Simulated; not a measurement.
InAs:

```
In As
1.0
     4.31140    0.00000    0.00000
    -2.15570    3.73378    0.00000
     0.00000    0.00000    7.08879
In As
2 2
Cartesian
  0.0000 2.4892 0.0042
  2.1557 1.2446 3.5486
  0.0000 2.4892 2.6577
  2.1557 1.2446 6.2021
```

Measurements of this composition are mostly on another form, of space group No. 216.

Base run:

| Quantity | Value |
| --- | --- |
| Program | unnamed code |
| Functional | PBEsol |
| Potentials or basis | all-electron LAPW, non-relativistic |
| Cutoff | 253 eV (chosen from the basis error) |
| Basis error allowed | 0.002 eV/atom |
| k mesh | 7 × 7 × 4 |
| Occupations | fermi-dirac, width 0.05 eV |
| Spin | no spin polarisation |

Its results: pressure 0.3 GPa.

Problem. The run is repeated on the same cell with these changes: potentials or basis from all-electron LAPW, non-relativistic to all-electron LAPW, scalar-relativistic. What comes out?

Solution. Pressure -0.6 GPa.

Caveats: relativity is left out, which matters for the heavier elements (some runs).

Of two timed runs behind this (PBEsol band structure; inputs of 4 atoms), the shorter needed 68 s of wall time and the longer 72 s, on 2 threads of Intel Xeon at 2.5 GHz (Skylake/Cascade Lake). The hosts were shared, and the program was a development build.
